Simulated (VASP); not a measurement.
Here is a VASP 6.6.1 calculation.

INCAR

```
SYSTEM = Mn3AgN
PREC     = Accurate       ! precision mode
ENCUT    = 520            ! plane-wave cutoff, eV
EDIFF    = 1E-7           ! SCF threshold, eV
ISMEAR   = -1             ! smearing method
SIGMA    = 0.05           ! smearing width, eV
LREAL    = .FALSE.        ! projectors in reciprocal space
LASPH    = .TRUE.         ! aspherical terms in the spheres
NELM     = 100            ! most SCF steps
ALGO     = Normal         ! electronic algorithm
ISIF     = 2              ! what is computed and relaxed
LWAVE    = .FALSE.        ! write WAVECAR
LCHARG   = .FALSE.        ! write CHGCAR
ISPIN    = 2              ! spin polarisation
MAGMOM   = 0 4 4 4 0      ! initial moments
LORBIT   = 11             ! projections on sites
LMAXMIX  = 4              ! l up to which the mixer works
METAGGA  = TPSS           ! meta-GGA
LMIXTAU  = .TRUE.       
NBANDS   = 40             ! bands
```

The input KPOINTS:

```
regular mesh
0
G
  5 5 5
  0 0 0
```

Contents of POSCAR:

```
Mn3AgN
1.0
    4.0195000000      0.0000000000      0.0000000000
    0.0000000000      4.0195000000      0.0000000000
    0.0000000000      0.0000000000      4.0195000000
Ag Mn N
1 3 1
Direct
    0.0000000000      0.0000000000      0.0000000000
    0.5000000000      0.5000000000      0.0000000000
    0.5000000000      0.0000000000      0.5000000000
    0.0000000000      0.5000000000      0.5000000000
    0.5000000000      0.5000000000      0.5000000000
```

The input KPOINTS_OPT:

```
path GXMGRX,MR
10
line-mode
reciprocal
 0.0000000000  0.0000000000  0.0000000000  G
 0.0000000000  0.5000000000  0.0000000000  X

 0.0000000000  0.5000000000  0.0000000000  X
 0.5000000000  0.5000000000  0.0000000000  M

 0.5000000000  0.5000000000  0.0000000000  M
 0.0000000000  0.0000000000  0.0000000000  G

 0.0000000000  0.0000000000  0.0000000000  G
 0.5000000000  0.5000000000  0.5000000000  R

 0.5000000000  0.5000000000  0.5000000000  R
 0.0000000000  0.5000000000  0.0000000000  X

 0.5000000000  0.5000000000  0.0000000000  M
 0.5000000000  0.5000000000  0.5000000000  R
```

Potentials or basis: VASP PAW PBE potentials, release 64 (Ag, Mn_pv, N).

Run with:

```bash
$ cat potpaw_PBE.64/Ag/POTCAR potpaw_PBE.64/Mn_pv/POTCAR potpaw_PBE.64/N/POTCAR > POTCAR
$ mpirun -np 1 vasp_std > vasp.out
```

Q: Predict the band gap along the path.

A: None (metal or under the smearing width).

Q: What does it give for the net moment?

A: 10.18 μB per cell.

Levels at the corners of the path, in eV from the Fermi level:
Spin up:
```tsv
point	band 30	band 31	band 32	band 33	band 34	band 35	band 36	band 37
Γ	-1.13	-1.05	-1.05	-1.05	1.43	4.04	4.04	4.04
X	-1.33	-1.05	-0.82	-0.82	1.57	2.80	5.60	5.60
X	-1.33	-1.05	-0.82	-0.82	1.57	2.80	5.60	5.60
M	-1.01	-0.42	-0.42	-0.11	0.02	4.12	4.15	4.15
M	-1.01	-0.42	-0.42	-0.11	0.02	4.12	4.15	4.15
Γ	-1.13	-1.05	-1.05	-1.05	1.43	4.04	4.04	4.04
Γ	-1.13	-1.05	-1.05	-1.05	1.43	4.04	4.04	4.04
R	-1.17	-0.81	-0.81	-0.81	1.28	1.28	1.28	3.83
R	-1.17	-0.81	-0.81	-0.81	1.28	1.28	1.28	3.83
X	-1.33	-1.05	-0.82	-0.82	1.57	2.80	5.60	5.60
M	-1.01	-0.42	-0.42	-0.11	0.02	4.12	4.15	4.15
R	-1.17	-0.81	-0.81	-0.81	1.28	1.28	1.28	3.83
```
Spin down:
```csv
point,band 19,band 20,band 21,band 22,band 23,band 24,band 25,band 26
Γ,-4.33,-0.50,-0.50,-0.50,0.31,0.31,1.53,1.53
X,-3.12,-3.04,-0.65,-0.65,-0.61,1.00,1.04,1.38
X,-3.12,-3.04,-0.65,-0.65,-0.61,1.00,1.04,1.38
M,-3.09,-1.67,-1.67,-0.43,0.67,0.67,0.69,0.69
M,-3.09,-1.67,-1.67,-0.43,0.67,0.67,0.69,0.69
Γ,-4.33,-0.50,-0.50,-0.50,0.31,0.31,1.53,1.53
Γ,-4.33,-0.50,-0.50,-0.50,0.31,0.31,1.53,1.53
R,-3.05,-0.47,-0.47,-0.47,0.79,0.79,0.79,0.88
R,-3.05,-0.47,-0.47,-0.47,0.79,0.79,0.79,0.88
X,-3.12,-3.04,-0.65,-0.65,-0.61,1.00,1.04,1.38
M,-3.09,-1.67,-1.67,-0.43,0.67,0.67,0.69,0.69
R,-3.05,-0.47,-0.47,-0.47,0.79,0.79,0.79,0.88
```

Caveat: only a ferromagnetic start was run, and an antiferromagnetic order may lie lower in energy.

Time and hardware: the TPSS band structure behind this (5 atoms in its input) took 7.4 min on one MPI rank of AMD EPYC 9R45 (Zen 5). The host was shared with other jobs.
